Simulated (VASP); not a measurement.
# HBr (Fmmm) in VASP: notebook

The runs below take HBr through single point, with r2SCAN.

All numbers are computed with VASP 6.6.1; they aren't measurements. Logs are shortened: lines on timing, memory, paths and dates and some standing lists are left out, and cuts for length are marked.

## 1. Starting point

It takes space group Fmmm (No. 69, orthorhombic). Conventional cell: a = 5.555 Å, b = 5.640 Å, c = 6.063 Å, α = 90.00°, β = 90.00°, γ = 90.00°. Br (site symmetry mmm) has 6 H at 2.78 to 3.03 Å as nearest neighbours. Around H (site symmetry mmm) lie 6 Br at 2.78 to 3.03 Å.

## 2. Single point, r2SCAN

INCAR reads:

```
  PREC = Accurate
  ENCUT = 800
  EDIFF = 1E-6
  ISMEAR = 0
  SIGMA = 0.01
  LREAL = F
  LASPH = T
  NELM = 100
  ALGO = Normal
  ISIF = 2
  LWAVE = F
  LCHARG = F
  METAGGA = R2SCAN
  LMIXTAU = T
  NBANDS = 11
  ADDGRID = F
```

KPOINTS reads:

```
regular mesh
0
Gamma
  4 4 4
```

POSCAR reads:

```
HBr
1.0
    0.0000000000      2.8200000000      3.0315000000
    2.7775000000      0.0000000000      3.0315000000
    2.7775000000      2.8200000000      0.0000000000
Br H
1 1
Direct
    0.5000000000      0.5000000000      0.5000000000
    0.0000000000      0.0000000000      0.0000000000
```

Potentials or basis: VASP PAW PBE potentials, release 64 (Br, H_h).

Command:

```bash
$ cat potpaw_PBE.64/Br/POTCAR potpaw_PBE.64/H_h/POTCAR > POTCAR
$ mpirun -np 1 vasp_std > vasp.out
```

OUTCAR:

```text
PREC = Accurate
   ENCUT = 800
   EDIFF = 1E-6
   ISMEAR = 0
   LREAL = F
   LASPH = T
   NELM = 100
   ISIF = 2
   METAGGA = R2SCAN

 Found     18 irreducible k-points:

 Following reciprocal coordinates:
            Coordinates               Weight
  0.000000  0.000000  0.000000      1.000000
  0.250000  0.000000  0.000000      8.000000
  0.500000  0.000000  0.000000      4.000000
  0.250000  0.250000  0.000000      2.000000
  0.500000  0.250000  0.000000      8.000000
 -0.250000  0.250000  0.000000      4.000000
   k-points           NKPTS =     18   k-points in BZ     NKDIM =     18   number of bands    NBANDS=     11
   number of dos      NEDOS =    301   number of ions     NIONS =      2
   total plane-waves  NPLWV =  64000
   dimension x,y,z NGX =    40 NGY =   40 NGZ =   40
   dimension x,y,z NGXF=    80 NGYF=   80 NGZF=   80
   ions per type =               1   1
   NGX,Y,Z   is equivalent  to a cutoff of  16.06, 16.17, 16.80 a.u.
   NGXF,Y,Z  is equivalent  to a cutoff of  32.12, 32.35, 33.60 a.u.
 SYSTEM =  unknown system
   PREC   = accura    normal or accurate (medium, high low for compatibility)
   ISTART =      0    job   : 0-new  1-cont  2-samecut
   ICHARG =      2    charge: 1-file 2-atom 10-const
   ISPIN  =      1    spin polarized calculation?
   LNONCOLLINEAR =      F non collinear calculations
   LSORBIT =      F    spin-orbit coupling
   LASPH  =      T    aspherical Exc in radial PAW
   ENCUT  =  800.0 eV  58.80 Ry    7.67 a.u.   9.55  9.48  9.13*2*pi/ulx,y,z
   NELM   =    100;   NELMIN=  2; NELMDL= -5     # of ELM steps
   EDIFF  = 0.1E-05   stopping-criterion for ELM
   LREAL  =      F    real-space projection
   EDIFFG = 0.1E-04   stopping-criterion for IOM
   NSW    =      0    number of steps for IOM
   IBRION =     -1    ionic relax: 0-MD 1-quasi-New 2-CG
   NFREE  =      0    steps in history (QN), initial steepest desc. (CG)
   ISIF   =      2    stress and relaxation
   ISYM   =      2    0-nonsym 1-usesym 2-fastsym
   POTIM  = 0.5000    time-step for ionic-motion
   TEBEG  =    0.0;   TEEND  =   0.0 temperature during run
   PSTRESS=    0.0 pullay stress
   NELECT =       8.0000    total number of electrons
   NUPDOWN=      -1.0000    fix difference up-down
   EMIN   =  10.00;   EMAX   =-10.00  energy-range for DOS
   EFERMI =   0.00;   METHOD = LEGACY
   ISMEAR =     0;   SIGMA  =   0.01  broadening in eV -4-tet -1-fermi 0-gaus
   EFERMI_NEDOS =   21; number of points for ismear=-14 and -15
   IALGO  =     38    algorithm
   IMIX   =      4    mixing-type and parameters
     AMIX     =   0.40;   BMIX     =  1.00
     AMIX_MAG =   1.60;   BMIX_MAG =  1.00
  volume/ion in A,a.u.               =      23.74       160.23
  Fermi-wavevector in a.u.,A,eV,Ry     =   0.904152  1.708599 11.122628  0.817490
  Thomas-Fermi vector in A             =   2.027564
   LORBIT       =      0    0 simple, 1 ext, 2 COOP (PROOUT), +10 PAW based schemes
   METAGGA = R2SCAN    functional components
   LHFCALC =     F    Hartree Fock is set to
   AEXX    =    0.0000 exact exchange contribution
   IVDW    =     0    specifies the selected vdW correction
   LEPSILON=     F    determine dielectric tensor
   LRPA    =     F    only Hartree local field effects (RPA)
 non-spin polarized calculation
 Gauss-broadening in eV      SIGMA  =   0.01
  energy-cutoff  :      800.00
  volume of cell :       47.49
 maximum number of plane-waves:      2452
 NGX is ok and might be reduce to    40
   NGX = 19   NGY = 19   NGZ = 19

 number of electron       8.0000000 magnetization

 Free energy of the ion-electron system (eV)
  ---------------------------------------------------
  ext. energy  EPLUGINS =         0.00000000
  ---------------------------------------------------
  free energy    TOTEN  =       -14.15114386 eV

  energy without entropy =      -14.15077894  energy(sigma->0) =      -14.15096140

 E-fermi :  -2.4455     XC(G=0):  -7.9529

 val. band max:       -2.4536032563   @ k =   0.2500   0.0000   0.0000
 cond. band min:      -2.4236595884   @ k =   0.0000   0.0000   0.0000
 fundamental gap:      0.0299436680
 Fermi energy:        -2.4454734272

 k-point     1 :       0.0000    0.0000    0.0000
  band No.  band energies     occupation
      1     -16.1618      2.00000
      2      -2.6114      2.00000
      3      -2.4237      0.00204
      4      -2.3840      0.00000
      5      -2.3031      0.00000
      6       8.3867      0.00000
      7       9.4519      0.00000
      8       9.9586      0.00000
      9      10.0561      0.00000
     10      12.0587      0.00000
     11      12.6318      0.00000

 k-point     2 :       0.2500    0.0000    0.0000
  band No.  band energies     occupation
      1     -15.9910      2.00000
      2      -4.6047      2.00000
      3      -2.4949      2.00000
      4      -2.4536      1.74975
      5      -0.7162      0.00000
      6       6.7326      0.00000
      7       9.0545      0.00000
      8       9.7196      0.00000
      9       9.9046      0.00000
     10      11.7278      0.00000
     11      11.7462      0.00000

 k-point     3 :       0.5000    0.0000    0.0000
  band No.  band energies     occupation
      1     -15.8070      2.00000
      2      -5.5725      2.00000
      3      -2.6556      2.00000
      4      -2.5005      2.00000
      5      -0.0710      0.00000
      6       5.4092      0.00000
      7       8.1807      0.00000
      8       8.7474      0.00000
      9      11.9110      0.00000
     10      14.1592      0.00000
     11      14.7588      0.00000

 k-point     4 :       0.2500    0.2500    0.0000
  band No.  band energies     occupation
      1     -15.9759      2.00000
      2      -4.0446      2.00000
      3      -2.7326      2.00000
      4      -2.6747      2.00000
      5      -1.5946      0.00000
      6       7.7457      0.00000
      7       7.7882      0.00000
      8      11.0701      0.00000
      9      11.1396      0.00000
     10      11.4992      0.00000
     11      13.5858      0.00000

 k-point     5 :       0.5000    0.2500    0.0000
  band No.  band energies     occupation
      1     -15.7954      2.00000
      2      -4.8524      2.00000
      3      -3.3954      2.00000
      4      -2.7492      2.00000
      5      -0.9811      0.00000
      6       7.1141      0.00000
      7       8.4527      0.00000
      8      10.1941      0.00000
      9      11.0412      0.00000
     10      13.8547      0.00000
     11      14.6900      0.00000

 k-point     6 :      -0.2500    0.2500    0.0000
  band No.  band energies     occupation
      1     -15.8113      2.00000
      2      -5.2346      2.00000
      3      -3.1913      2.00000
      4      -2.5056      2.00000
      5      -0.2735      0.00000
      6       6.7782      0.00000
      7       7.8965      0.00000
      8       9.2680      0.00000
      9      11.5652      0.00000
     10      12.1316      0.00000
     11      15.1060      0.00000

 [... further k-points ...]

------------------------ aborting loop because EDIFF is reached ----------------------------------------

  FORCE on cell =-STRESS in cart. coord.  units (eV):
  Direction    XX          YY          ZZ          XY          YZ          ZX
  --------------------------------------------------------------------------------------
  -------------------------------------------------------------------------------------
  Total       -3.0672919     -2.6563152     -1.4235485      0.0000000      0.0000000      0.0000000
  in kB     -103.4844139    -89.6188669    -48.0277358      0.0000000      0.0000000      0.0000000
  external PRESSURE =     -80.3770055 kB  Pullay stress =       0.0000000 kB

 VOLUME and BASIS-vectors are now :
 -----------------------------------------------------------------------------
  energy-cutoff  :      800.00
  volume of cell :       47.49
      direct lattice vectors                 reciprocal lattice vectors
     0.000000000  2.820000000  3.031500000    -0.180018002  0.177304965  0.164934851
     2.777500000  0.000000000  3.031500000     0.180018002 -0.177304965  0.164934851
     2.777500000  2.820000000  0.000000000     0.180018002  0.177304965 -0.164934851

 POSITION                                       TOTAL-FORCE (eV/Angst)
 -----------------------------------------------------------------------------------
      2.77750      2.82000      3.03150         0.000000      0.000000     -0.000000
      0.00000      0.00000      0.00000         0.000000      0.000000      0.000000
 -----------------------------------------------------------------------------------
    total drift:                               -0.000000     -0.000000      0.000000

  FREE ENERGIE OF THE ION-ELECTRON SYSTEM (eV)
  ---------------------------------------------------
  free  energy   TOTEN  =       -14.1511438609 eV

  energy  without entropy=      -14.1507789448  energy(sigma->0) =      -14.15096140
```

Run time: 53 s. Hardware: 1 thread of Intel Xeon Platinum 8488C (Sapphire Rapids), shared host; peak memory 0.25 GiB.

The run converged, but some of its settings lie outside the range that counts as converged, so its numbers aren't taken as properties of the crystal.

Results:

```
Free energy            : -14.1511 eV
Band gap on the k mesh : none (metal or under the smearing width)
```

Caveat: the k mesh is coarse (spacing up to 0.47 Å⁻¹), so the values aren't converged; the cutoff is under 1.25 times the usual one of these potentials, so pressure, stress and relaxed cells hold a basis-set (Pulay) error; the PAW data sets were made with another functional, which shifts forces and pressure a little.

## 3. Single point, r2SCAN

INCAR is that of step 2.

KPOINTS is that of step 2.

POSCAR reads:

```
HBr
1.0
    0.0000000000      2.8200000000      3.0315000000
    2.7775000000      0.0000000000      3.0315000000
    2.7775000000      2.8200000000      0.0000000000
Br H
1 1
Direct
    0.5164780000      0.4925340000      0.5064700000
   -0.0340740000      0.0158880000      0.0072990000
```

Potentials or basis: VASP PAW PBE potentials, release 64 (Br, H_h).

Command:

```bash
$ cat potpaw_PBE.64/Br/POTCAR potpaw_PBE.64/H_h/POTCAR > POTCAR
$ mpirun -np 1 vasp_std > vasp.out
```

Wall time 94 s (1 thread of Intel Xeon Platinum 8488C (Sapphire Rapids), shared host); peak memory 0.26 GiB.

These settings aren't checked as converged: the numbers below hold their error.

Results:

* Free energy: -14.2071 eV
* Largest force: 0.692 eV/Å
* Band gap on the k mesh: none (metal or under the smearing width)

Caveat: the k mesh is coarse (spacing up to 0.47 Å⁻¹), so the values aren't converged; the cutoff is under 1.25 times the usual one of these potentials, so pressure, stress and relaxed cells hold a basis-set (Pulay) error; the PAW data sets were made with another functional, which shifts forces and pressure a little.

## 4. Single point, r2SCAN

INCAR, as its differences from that of step 3:

```diff
@@ -1,2 +1,2 @@
-  PREC = Accurate
+  PREC = Low
   ENCUT = 800
@@ -4,3 +4,3 @@
   ISMEAR = 0
-  SIGMA = 0.01
+  SIGMA = 0.05
   LREAL = F
```

KPOINTS is that of step 3.

POSCAR reads:

```
HBr
1.0
    0.0000000000      2.8200000000      3.0315000000
    2.7775000000      0.0000000000      3.0315000000
    2.7775000000      2.8200000000      0.0000000000
Br H
1 1
Direct
    0.5000000000      0.5000000000      0.5000000000
    0.0000000000      0.0000000000      0.0000000000
```

Command:

```bash
$ cat potpaw_PBE.64/Br/POTCAR potpaw_PBE.64/H_h/POTCAR > POTCAR
$ mpirun -np 1 vasp_std > vasp.out
```

Run time: 26 s. Hardware: 1 thread of Intel Xeon Platinum 8488C (Sapphire Rapids), shared host; peak memory 0.14 GiB.

The run converged, but some of its settings lie outside the range that counts as converged, so its numbers aren't taken as properties of the crystal.

What came out:

| Property | Result |
| --- | --- |
| Free energy | -14.1534 eV |
| Band gap on the k mesh | none (metal or under the smearing width) |

Caveat: the k mesh is coarse (spacing up to 0.47 Å⁻¹), so the values aren't converged; the cutoff is under 1.25 times the usual one of these potentials, so pressure, stress and relaxed cells hold a basis-set (Pulay) error; the PAW data sets were made with another functional, which shifts forces and pressure a little.

## 5. Single point, r2SCAN

INCAR is that of step 4.

KPOINTS is that of step 4.

POSCAR reads:

```
HBr
1.0
    0.0000000000      2.8200000000      3.0315000000
    2.7775000000      0.0000000000      3.0315000000
    2.7775000000      2.8200000000      0.0000000000
Br H
1 1
Direct
    0.5164780000      0.4925340000      0.5064700000
   -0.0340740000      0.0158880000      0.0072990000
```

Command:

```bash
$ cat potpaw_PBE.64/Br/POTCAR potpaw_PBE.64/H_h/POTCAR > POTCAR
$ mpirun -np 1 vasp_std > vasp.out
```

Run time: 50 s. Hardware: 1 thread of Intel Xeon Platinum 8488C (Sapphire Rapids), shared host; peak memory 0.15 GiB.

These settings aren't checked as converged: the numbers below hold their error.

Results:

```
Free energy            : -14.2085 eV
Largest force          : 0.656 eV/Å
Band gap on the k mesh : none (metal or under the smearing width)
```

Caveat: the k mesh is coarse (spacing up to 0.47 Å⁻¹), so the values aren't converged; the cutoff is under 1.25 times the usual one of these potentials, so pressure, stress and relaxed cells hold a basis-set (Pulay) error; the PAW data sets were made with another functional, which shifts forces and pressure a little.
